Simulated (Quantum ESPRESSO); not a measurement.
Ta2C:

```
Ta C
1.0
     3.10590    0.00000    0.00000
    -1.55295    2.68979    0.00000
     0.00000    0.00000    4.94640
Ta C
2 1
Direct
  0.66667 0.33333 0.74799
  0.33333 0.66667 0.25201
  0.00000 0.00000 0.00000
```

```yaml
Program: Quantum ESPRESSO 7.5
Task: single point
Functional: PBE
Potentials_or_basis: SSSP 1.3 efficiency PBE
Cutoff: 748 eV
Density_cutoff: 5987 eV
k_mesh: 10 × 10 × 6
Occupations: fermi-dirac, width 0.05 eV
Spin: no spin polarisation
```

On this cell: pressure 4.0 GPa; largest force 0.230 eV/Å; band gap on the k mesh none (metal or under the smearing width).

The same run follows on a disturbed copy (atoms moved at random, drawn with an rms of 0.05 Å):

```xyz
3
Lattice="3.1059 0.0000 0.0000 -1.5530 2.6898 0.0000 0.0000 0.0000 4.9464" Properties=species:S:1:pos:R:3 pbc="T T T"
Ta    1.5776    0.9184    3.7186
Ta   -0.0101    1.7920    1.2819
C     0.0349   -0.0012    0.0297
```

**Question.** What does the disturbed cell give?

**Answer.** The energy (extrapolated to zero smearing) moves by +3.7 meV/atom; pressure 3.6 GPa; largest force 0.555 eV/Å; band gap on the k mesh none (metal or under the smearing width).

Forces on the atoms (eV/Å):
```
Ta   0.068 -0.226  0.037
Ta   0.435  0.000  0.018
C   -0.504  0.227 -0.055
```

Stress tensor (GPa, compression positive):
```
3.99 0.02 1.00
0.02 3.90 0.59
1.00 0.59 2.94
```

Of two timed runs behind this (PBE single point; inputs of 3 atoms), the shorter took 64 s of wall time and the longer 3.1 min, on one thread of Intel Xeon Platinum 8488C (Sapphire Rapids). Launch command of the longer: `OMP_NUM_THREADS=1 pw.x -in pw.in > pw.out`. The hosts were shared with other jobs.
